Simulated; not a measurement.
NaIn, DFT, PBEsol, all-electron LAPW, scalar-relativistic, run on 1 thread of Arm Neoverse V1 on a shared host.

The cell is COD entry 1538895, as deposited and not checked against the literature; nothing was relaxed. The listed cell was then made from it by scaling, straining or moving an atom.

Command: `dft run input.yaml --threads 1 --pin off --max-ram 4096MiB --backend cpu --events-out ev --progress --plain --runs-dir out`

```yaml
crystal:
  lattice:
    - [-0.07332, 3.62934, 3.62934]
    - [3.62934, -0.07332, 3.62934]
    - [3.62934, 3.62934, -0.07332]
  atoms:
    - { symbol: Na, position: [0.0, 0.0, 0.0] }
    - { symbol: Na, position: [0.25, 0.25, 0.25] }
    - { symbol: In, position: [0.5, 0.5, 0.5] }
    - { symbol: In, position: [0.75, 0.75, 0.75] }
kpoints:
  mp_grid: { grid: [9, 9, 9] }
  band_path:
    path:
      - [0.0, 0.0, 0.0]
      - [0.5, 0.5, 0.5]
      - [0.2551801333, 0.5, 0.7448198667]
      - [-0.2551801333, 0.2551801333, 0.5]
      - [0.0, 0.0, 0.5]
      - [0.0, 0.0, 0.0]
      - [-0.3775900666, 0.0, 0.3775900666]
      - [0.0, 0.3775900666, 0.6224099334]
      - [0.0, 0.5, 0.5]
    npoints: 5
scf:
  occupations: { method: fermi_dirac, width: 0.08 }
hamiltonian:
  xc: pbesol
  pseudopotentials: { kind: all_electron, lapw: { basis_error: 0.001 } }
output:
  forces: true
  stress: true
  eigenvalues: true
```

Question: How large is the problem that the program sets up?

Answer: 85 irreducible k-points, 621 plane waves at Γ, 36 bands.

Question: About how long does it take, and how much memory does it use?

Answer: 76 s of wall time for 10 SCF iterations, with a peak of 0.63 GiB. Times on shared machines scatter by tens of per cent.
